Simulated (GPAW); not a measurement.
The system is TiZn3.

```
CELL_PARAMETERS angstrom
3.88083 0.00000 0.00000
0.00000 3.88083 0.00000
0.00000 0.00000 3.88083
ATOMIC_POSITIONS crystal
Zn 0.50000 0.00000 0.50000
Zn 0.50000 0.50000 0.00000
Zn 0.00000 0.50000 0.50000
Ti 0.00000 0.00000 0.00000
```

The cell comes from a database or a generator and needn't be the stable form of this composition.

Base run:

* Program: GPAW 26.7.0
* Functional: PBE
* Potentials or basis: GPAW PAW data sets (gpaw-data 1.2.1)
* Cutoff: 600 eV
* Basis: pw
* k mesh: 5 × 5 × 5
* Occupations: fermi-dirac, width 0.05 eV
* Spin: no spin polarisation

Its results: band gap on the k mesh none (metal or under the smearing width); pressure 3.1 GPa.

Problem. The run is repeated on the same cell with these changes: hubbard terms from none to Ti d U = 6 eV. What comes out?

Solution. Band gap on the k mesh none (metal or under the smearing width); pressure 5.3 GPa.

Caveats: U without spin polarisation on a metal has little footing (some runs); the U is typed as a test and isn't derived for this compound (some runs).

Wall-clock times with 4 atoms in the input: PBE single point, 24 s; PBE+U single point, 27 s. They ran on one thread of Arm Neoverse V1. The times give a sense of scale, and aren't a controlled comparison. The hosts were shared with other jobs, which can slow a run.
